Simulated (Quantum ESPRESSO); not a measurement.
This Quantum ESPRESSO 7.5 run on TiSe needs a look.

Contents of pw.in:

```
&CONTROL
  calculation = 'scf'
  prefix = 'pwscf'
  outdir = './tmp'
  pseudo_dir = './pseudo'
  tprnfor = .true.
  tstress = .true.
  disk_io = 'nowf'
/
&SYSTEM
  ibrav = 0
  nat = 4
  ntyp = 2
  ecutwfc = 55
  ecutrho = 440
  nbnd = 26
  occupations = 'smearing'
  smearing = 'fd'
  degauss = 0.00367493
/
&ELECTRONS
  conv_thr = 8d-10
  electron_maxstep = 75
  mixing_beta = 0.002
  mixing_ndim = 1
/
ATOMIC_SPECIES
Se    78.9710 Se_pbe_v1.uspp.F.UPF
Ti    47.8670 ti_pbe_v1.4.uspp.F.UPF
CELL_PARAMETERS angstrom
   3.5590000000    0.0000000000    0.0000000000
  -1.7795000000    3.0821844121    0.0000000000
   0.0000000000    0.0000000000    6.2200000000
ATOMIC_POSITIONS crystal
Se     0.6666666667    0.3333333333    0.7500000000
Se     0.3333333333    0.6666666667    0.2500000000
Ti     0.0000000000    0.0000000000    0.5000000000
Ti     0.0000000000    0.0000000000    0.0000000000
K_POINTS automatic
9 9 5 0 0 0
```

Potentials or basis: SSSP 1.3 efficiency PBE.

Command:

```console
$ OMP_NUM_THREADS=1 pw.x -in pw.in > pw.out
```

pw.out:

```text
This program is part of the open-source Quantum ESPRESSO suite
     for quantum simulation of materials; please cite
         "P. Giannozzi et al., J. Phys.:Condens. Matter 21 395502 (2009);
         "P. Giannozzi et al., J. Phys.:Condens. Matter 29 465901 (2017);
         "P. Giannozzi et al., J. Chem. Phys. 152 154105 (2020);
     in publications or presentations arising from this work. More details at

     Message from routine setup:
     using ibrav=0 with symmetry is DISCOURAGED, use correct ibrav instead

     G-vector sticks info
     --------------------
     sticks:   dense  smooth     PW     G-vecs:    dense   smooth      PW
     Sum        1369     685    199                71755    25303    4117

     Using Slab Decomposition

     bravais-lattice index     =            0
     lattice parameter (alat)  =       6.7255  a.u.
     unit-cell volume          =     460.4406 (a.u.)^3
     number of atoms/cell      =            4
[... 63 lines left out ...]
         3        Ti     tau(   3) = (   0.0000000   0.0000000   0.8738410  )
         4        Ti     tau(   4) = (   0.0000000   0.0000000   0.0000000  )

     number of k points=    36  Fermi-Dirac smearing, width (Ry)=  0.0037
                       cart. coord. in units 2pi/alat
        k(    1) = (   0.0000000   0.0000000   0.0000000), wk =   0.0049383
        k(    2) = (   0.0000000   0.0000000   0.1144373), wk =   0.0098765
        k(    3) = (   0.0000000   0.0000000   0.2288746), wk =   0.0098765
        k(    4) = (   0.0000000   0.1283001   0.0000000), wk =   0.0296296
        k(    5) = (   0.0000000   0.1283001   0.1144373), wk =   0.0592593
        k(    6) = (   0.0000000   0.1283001   0.2288746), wk =   0.0592593
[... 28 lines left out ...]
        k(   35) = (   0.3333333   0.5773503   0.1144373), wk =   0.0197531
        k(   36) = (   0.3333333   0.5773503   0.2288746), wk =   0.0197531

     Dense  grid:    71755 G-vectors     FFT dimensions: (  45,  45,  80)

     Smooth grid:    25303 G-vectors     FFT dimensions: (  32,  32,  60)

     Check: negative core charge=   -0.000002

     Initial potential from superposition of free atoms

     starting charge      33.9998, renormalised to      36.0000

     negative rho (up, down):  2.157E-03 0.000E+00
     Starting wfcs are   28 randomized atomic wfcs

     Self-consistent Calculation

     iteration #  1     ecut=    55.00 Ry     beta= 0.00
     Davidson diagonalization with overlap
     ethr =  1.00E-02,  avg # of iterations =  3.2

     Threshold (ethr) on eigenvalues was too large:
     Diagonalizing with lowered threshold

     Davidson diagonalization with overlap
     ethr =  7.12E-04,  avg # of iterations =  1.8

     negative rho (up, down):  2.156E-03 0.000E+00
[... 373 lines left out ...]
     iteration # 43     ecut=    55.00 Ry     beta= 0.00
     Davidson diagonalization with overlap
     ethr =  6.86E-07,  avg # of iterations =  1.0
```

Question: How did it end, and where is the flaw?

Answer: The run was cut off at its time limit. The input holds a flaw that was put in on purpose: mixing far too weak (mixing_beta = 0.002; mixing_ndim = 1).

Cost: the PBE single point behind this (4 atoms in its input) was stopped at its time limit after 3.3 min of wall time on one thread of Arm Neoverse V1. The host was shared with other jobs.
